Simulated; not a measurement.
The system is Ge2Mo.

```
Mo Ge
1.0
    -1.66010    1.66010    4.09319
     1.66010   -1.66010    4.09319
     1.66010    1.66010   -4.09319
Mo Ge
1 2
Direct
  0.00000 0.00000 0.00000
  0.33833 0.33833 0.00000
  0.66167 0.66167 0.00000
```

The cell comes from a database or a generator and needn't be the stable form of this composition.

```yaml
Program: an electronic-structure code
Task: single point
Functional: PBE
Potentials_or_basis: built-in PAW
Cutoff: "420 eV (not typed: the program's choice for these potentials)"
k_mesh: 11 × 11 × 11
Occupations: fermi-dirac, width 0.05 eV
Spin: no spin polarisation
```

On this cell: pressure 3.9 GPa; largest force 0.105 eV/Å; band gap on the k mesh none (metal or under the smearing width).

The same run follows on a disturbed copy (atoms moved at random, drawn with an rms of 0.05 Å):

```
Mo Ge
1.0
    -1.66010    1.66010    4.09319
     1.66010   -1.66010    4.09319
     1.66010    1.66010   -4.09319
Mo Ge
1 2
Direct
  0.01634 0.99462 0.00767
  0.33169 0.32600 0.98236
  0.66364 0.66549 0.00999
```

Q: What changes?

A: The energy (extrapolated to zero smearing) moves by +8.7 meV/atom; pressure 4.3 GPa; largest force 0.483 eV/Å; band gap on the k mesh none (metal or under the smearing width).

Forces on the atoms (eV/Å):
```
Mo   0.129 -0.389 -0.211
Ge   0.223  0.335 -0.115
Ge  -0.352  0.054  0.326
```

Stress tensor (GPa, compression positive):
```
 3.58  0.02 -0.20
 0.02  3.54  0.07
-0.20  0.07  5.91
```

Of two timed runs behind this (PBE single point; inputs of 3 atoms), the shorter needed 3.5 s of wall time and the longer 33 s, on 2 threads of Arm Neoverse V1. Launch command: `dft run input.yaml --threads 2 --pin off --max-ram 5120MiB --backend cpu --events-out ev --progress --plain --runs-dir out`. The hosts were shared, and the program was a development build.
